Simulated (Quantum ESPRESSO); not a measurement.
Crystal: HfPbO3.

```
Pb Hf O
1.0
     4.15548    0.00000    0.00000
     0.00000    4.15548    0.00000
     0.00000    0.00000    4.15548
Pb Hf O
1 1 3
Cartesian
  0.0000 0.0000 0.0000
  2.0777 2.0777 2.0777
  2.0777 2.0777 0.0000
  2.0777 0.0000 2.0777
  0.0000 2.0777 2.0777
```

The cell comes from a database or a generator and needn't be the stable form of this composition.

Base run:

```yaml
Program: Quantum ESPRESSO 7.5
Functional: PBEsol
Potentials_or_basis: GBRV 1.5 PBEsol
Cutoff: 612 eV
Density_cutoff: 4898 eV
k_mesh: 7 × 7 × 7
Occupations: fermi-dirac, width 0.05 eV
Spin: no spin polarisation
Hubbard_terms: Hf d U = 8 eV
```

Its results: band gap on the k mesh 2.50 eV, indirect (least direct gap 2.68 eV); pressure 0.8 GPa.

**Question.** The run is repeated on the same cell with these changes: hubbard terms from Hf d U = 8 eV to Hf d U = 2 eV. What comes out?

**Answer.** Band gap on the k mesh 2.59 eV, indirect (least direct gap 2.74 eV); pressure -4.0 GPa.

Caveats: spin-orbit coupling is left out, which as a rule narrows the gap of such compounds by several tenths of an eV; an odd mesh through Γ misses points on the zone boundary, where band edges often lie.

Not every run made on this cell is shown here.

Run times: of two timed runs behind this (PBEsol+U single point; inputs of 5 atoms), the shorter took 34 s of wall time and the longer 42 s, on 2 MPI ranks of AMD EPYC 7R43 (Zen 3). The hosts were shared with other jobs, which can slow a run.
